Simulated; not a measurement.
GdSe (Fm-3m): parallel moments

Level of theory: DFT, PBE, all-electron PAW with datasets made for the crystal, scalar-relativistic.

Command: `dft run input.yaml --threads 2 --pin off --max-ram 6144MiB --backend cpu --events-out ev --progress --plain --runs-dir out`

```yaml
crystal:
  lattice:
    - [0.0, -2.8855, 2.8855]
    - [0.0, 2.8855, 2.8855]
    - [-5.771, 0.0, 0.0]
  atoms:
    - { symbol: Gd, position: [0.0, 0.0, 0.0], spin: 7.0 }
    - { symbol: Gd, position: [0.5, 0.5, 0.5], spin: 7.0 }
    - { symbol: Se, position: [0.0, 0.0, 0.5] }
    - { symbol: Se, position: [0.5, 0.5, 0.0] }
magnetization:
  spin_polarized: true
kpoints:
  mp_grid: { grid: [7, 7, 5] }
scf:
  occupations: { method: fermi_dirac, width: 0.03 }
hamiltonian:
  xc: pbe
  pseudopotentials: { kind: all_electron, datasets: crystal }
output:
  forces: true
  stress: true
  eigenvalues: true
```

Output:

```
hamiltonian.pseudopotentials.datasets: crystal makes datasets for this crystal and solves the spheres of its atoms anew in each pass: cutoff 280.0 eV, the density's 1120.0 eV; for an error of 0.50 meV an atom under PBE, 2.0 meV for the cell; an energy difference from a run of another recipe may be off by several times the error for the cell, under r2SCAN by more, where some 0.1 meV an atom stays a …
band count auto-derived: 43 (N_el = 48.0; filled up to band 24; 38 by the electrons, moments and atoms)
Engine: dft
Pseudopotentials: kind: all_electron
Pseudopotential: Gd, paw, valence charge 18, recommended cutoff 280 eV (normal), crystal/all_electron/pbe/scalar/gaussian/Gd, Koelling and Harmon's equation, gaussian nucleus
Pseudopotential: Se, paw, valence charge 6, recommended cutoff 280 eV (normal), crystal/all_electron/pbe/scalar/gaussian/Se, Koelling and Harmon's equation, gaussian nucleus
Functional definition: PBE
  parameter kappa = 0.804
  parameter beta = 0.06672455060314922
  exchange = pbe_x(kappa = kappa, mu = beta*pi^2/3)
  correlation = pbe_c(beta = beta)
a search for the magnetic state begins, with frozen cores and fixed partial waves. It gives no result and prints no iterations
the search for the magnetic state of this step took 10 SCF iterations with frozen cores. It stayed in its first state, in which the spheres begin
Crystal: 4 atoms, lattice volume = 96.100 Å³
Basis set: ecut = 280 eV, 1023 PW (Γ), exchange–correlation on 48×48×64 points (8 copies of the dense FFT grid, shifted against one another)
Bands: 43, of which v1, the nominal top of the filled ones, is band 24 counted from 1 (23 counted from 0)
Symmetry: 32 space group operations
Space group: Fm-3m (ITA 225), of the structure as read, at distance tolerance 4.6e-5 Å
Magnetic group: BNS 225.116 (UNI 1618), of the structure as read, at distance tolerance 4.6e-5 Å
k-points: 30 of 245
Non-local potential: Gd, projectors of the file, l = 0: 2, l = 1: 2, l = 2: 1, l = 3: 2
Non-local potential: Se, projectors of the file, l = 0: 1, l = 1: 1
PAW form: soft (Blöchl's): semilocal exchange-correlation on the pseudo side does not see the compensation charge
PAW one-centre angular grid: Gd, 590 points (default); XC on its mesh's 1837 points in the sphere
PAW one-centre angular grid: Se, 110 points (default); XC on its mesh's 1903 points in the sphere
Initial density: read from a saved state, or passed on in memory by an earlier SCF of this step, an earlier step, the calling program or the single point that the run made first
Starting moments: Σ|m| = 14 μB on 2 of 4 sites; this step starts from the density that it was given
Initial wavefunctions: pseudopotential atomic-orbital guess
Functional: x = pbe(κ = 0.804, μ = 0.2195149727645171), c = pbe(β = 0.06672455060314922)
iter 1 solved again at ethr=1.11e-4 eV; its pass at ethr=1.00e-1 eV (dr2=5.32e-2 eV) is discarded
SCF iter   1: F=—  HF=-745645.346962 eV  |F-HF|=—  |Δ(HF+E_count)|=         —  Δρ=6.18e-3 (↑3.59e-3 ↓6.18e-3)  dr2=3.60e-2  dr2_m=6.64e-3  M=13.464 μB ∫|m|=13.658 μB  β_m=0.30  ethr=1.11e-4  ⟨swp⟩=5.0  Hψ=16245  notcnv=0
preconditioner: auto → Kerker (q_TF=auto, 2.430 Å⁻¹)  [metal: Δε(μ)=0.020 eV  Ē_g=12.610 eV  σ=0.030 eV  W_gap=0.16  n_scr=20 (ndim 8)  ℏωp=25.1 eV  f_vac=0.000  D(μ)=5.28/eV (n_scr^D=48)]
[...]
SCF iter   8: F=—  HF=-745645.309829 eV  |F-HF|=—  |Δ(HF+E_count)|=   1.59e-5  Δρ=3.57e-5 (↑1.00e-5 ↓3.57e-5)  dr2=1.27e-6  dr2_m=3.19e-7  M=13.516 μB ∫|m|=13.721 μB  β_m=0.96  ethr=3.36e-8  ⟨swp⟩=3.5  Hψ=5236  notcnv=0  defer=3
SCF iter   9: F=—  HF=-745645.309829 eV  |F-HF|=—  |Δ(HF+E_count)|=   4.41e-8  Δρ=1.39e-5 (↑2.87e-6 ↓1.39e-5)  dr2=2.65e-7  dr2_m=3.27e-8  M=13.516 μB ∫|m|=13.721 μB  β_m=0.98  ethr=2.64e-9  ⟨swp⟩=2.7  Hψ=4158  notcnv=0  defer=3
[...]
Past the cutoffs: a stress includes 0.0024 GPa for waves and charges beyond them, in addition to the slope of what the spheres take
In the spheres:  the bands' charges fall short by 1.0e-6 e at most (sound up to 1e-3)
Fermi energy:    16.003145 eV
--- Per-component energies (eV) ---
  E_band       = 151.907924
  E_kinetic    = 673.745041
  E_local      = -3735.944283  (includes V_loc(G=0)·N_el)
  E_nonlocal   = 233.946372
  E_hartree    = 1822.314510
  E_xc         = -376.681062
  E_vxc        = -479.554163  (∫ρ·V_xc dr)
  E_paw        = -751247.637614  (= ΣΔE_a)
  E_vpaw       = -11875.608985  (= ΣTr[D̂ρ^β])
  E_ewald      = -4705.728912
  E_smearing   = -0.014035  (= −TS)
  E_closure    = 11690.690150  (closes the sum)
  Σ components = -745645.309833   (vs F -745645.309833, Δ=0.00e0)
  The terms above E_closure are by the made datasets' own strengths, without shells solved beside the bands.
--- Forces (eV/Å), atoms counted from 1 ---
  atom   1  Gd    -0.00000000    -0.00000000    -0.00000000
  atom   2  Gd    -0.00000000    -0.00000000     0.00000000
  atom   3  Se     0.00000000    -0.00000000    -0.00000000
  atom   4  Se     0.00000000    -0.00000000    -0.00000000
  max |Σ_I F_I| component: 2.65e-30 eV/Å
--- Stress (GPa, compression-positive) ---
        3.245905       0.000000      -0.000000
        0.000000       3.373190      -0.000000
        0.000000       0.000000       3.373190
  P = ⅓ Tr σ = 3.3308 GPa (33.308 kbar)
--- Band table (eV; the first three rows and the last of 60) ---
  k-point 0 ↑: bands = ["-29.4085", "-29.3893", "-7.1288", "-6.9767", "-6.9767", "-6.8778", "-6.8761", "-6.8761", "1.0802", "1.6204", "11.0507", "11.1190", "11.1252", "11.1252", "11.1512", "11.1512", "11.4065", "11.4273", "11.4366", "11.4383", "11.4383", "11.4663", "11.4694", "11.4694", "11.4971", "12.8365", "12.8365", "13.6384", "13.6398", "13.6398", "13.9530", "15.9117", "15.9117", "15.9194", "1 …
  k-point 1 ↑: bands = ["-29.4067", "-29.3911", "-7.1141", "-6.9670", "-6.9670", "-6.9120", "-6.8857", "-6.8857", "1.2064", "1.6520", "10.7743", "11.0277", "11.1323", "11.1323", "11.1546", "11.1546", "11.4117", "11.4320", "11.4352", "11.4360", "11.4360", "11.4600", "11.4628", "11.4628", "11.4879", "12.6347", "12.8290", "12.8290", "13.3904", "13.3904", "14.0941", "15.6520", "16.4823", "16.4823", "1 …
  k-point 2 ↑: bands = ["-29.4019", "-29.3959", "-7.0669", "-6.9903", "-6.9418", "-6.9418", "-6.9108", "-6.9108", "1.4733", "1.6494", "10.4460", "10.6622", "11.1478", "11.1478", "11.1573", "11.1573", "11.4258", "11.4358", "11.4358", "11.4443", "11.4459", "11.4473", "11.4473", "11.4668", "11.4976", "11.7402", "12.8631", "12.8631", "13.0422", "13.0422", "14.4929", "15.0703", "17.1162", "17.4231", "1 …
  k-point 29 ↓: bands = ["-26.4026", "-26.4022", "-5.0271", "-4.9887", "-4.9808", "-4.9181", "-4.8570", "-4.8418", "1.9195", "1.9268", "10.9046", "10.9531", "11.4366", "11.5295", "11.6995", "11.7056", "15.8858", "15.9246", "16.2727", "16.2832", "16.4226", "16.4300", "16.4355", "16.4422", "16.4615", "16.4641", "16.4840", "16.4844", "16.5863", "16.5883", "17.2840", "17.2984", "18.6012", "18.6329", " …
```

Site moments (μB): Gd1 6.75, Gd2 6.75, Se3 -0.03, Se4 -0.03. Cell moment 13.52 μB.

The magnetic group in the log treats spin as a scalar label, without spin–orbit coupling.

Without U a semilocal functional puts the f levels too near the Fermi level, which can change moments and the order of magnetic states; site and cell moments are spin moments. Spin–orbit coupling is left out although heavy atoms are present. With open f shells a run can end in a state that isn't the lowest. The magnetic state is the one that this cell and start allow. It needn't be the compound's measured order, which may need a larger cell or be absent.

It took 29 s on 2 threads of Arm Neoverse V1 (shared host), peak memory 0.95 GiB.
